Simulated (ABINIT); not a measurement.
A run of ABINIT 10.8.3 (patched build):

File run.abi:

```
# Pseudopotentials
pp_dirpath "./"
pseudos "Si.upf"

# Structure
acell 3*1.0 Angstrom
rprim
     3.8313174605     0.0000000000     0.0000000000
    -1.9156587303     3.3180182508     0.0000000000
     0.0000000000     0.0000000000     6.3326220002
ntypat 1
znucl 14
natom 4
typat 1 1 1 1
xcart
     1.9156587304     1.1060060835     5.9336066543
    -0.0000000002     2.2120121673     2.7672956542
     1.9156587304     1.1060060835     3.5653263460
    -0.0000000002     2.2120121673     0.3990153459 Angstrom

# Plane-wave basis
ecut 380.959407 eV

# k points
kptopt 1
ngkpt 6 6 3
nshiftk 1
shiftk 0.0 0.0 0.0

# Exchange and correlation
ixc 7

# Bands and occupations
nband 12
occopt 3
tsmear 0.00183747

# SCF cycle
nstep 100
tolvrs 1.0e-10

# Output
iomode 3
prtwf 0
prtden 0
prteig 0
prtebands 0
```

Potentials or basis: PseudoDojo NC SR LDA v0.4.1 standard.

Run with:

```console
$ abinit run.abi > log 2>&1
```

Hardware: 1 thread of Arm Neoverse V1 (shared host).

Task: Estimate the wall time of this run.

Result: Wall time 6.5 s on 1 thread of Arm Neoverse V1 (shared host), peak memory 0.06 GiB. Counts: scf iterations 8, mpi ranks 1, k points 14, bands 12, plane waves 1386.
